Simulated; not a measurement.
The system is LaBi.

```
CELL_PARAMETERS angstrom
0.00000 3.28250 3.28250
3.28250 0.00000 3.28250
3.28250 3.28250 0.00000
ATOMIC_POSITIONS crystal
Bi 0.50000 0.50000 0.50000
La 0.00000 0.00000 0.00000
```

Base run:

```yaml
Program: an electronic-structure code
Functional: PBEsol
Potentials_or_basis: all-electron LAPW, scalar-relativistic
Cutoff: 164 eV
Density_cutoff: 656 eV
Basis_error_allowed: 0.001 eV/atom
k_mesh: 7 × 7 × 7
Occupations: fermi-dirac, width 0.05 eV
Spin: no spin polarisation
```

Its results: pressure -0.1 GPa.

Problem. The run is repeated on the same cell with these changes: functional from PBEsol to r2SCAN. What comes out?

Solution. Pressure 2.5 GPa.

Not every run made on this cell is shown here.

Cost: of two timed runs behind this (inputs of 2 atoms), the shorter took 3.3 s of wall time and the longer 7.5 s, on 2 threads of Arm Neoverse V2. The hosts were shared with other jobs. The program was a development build.
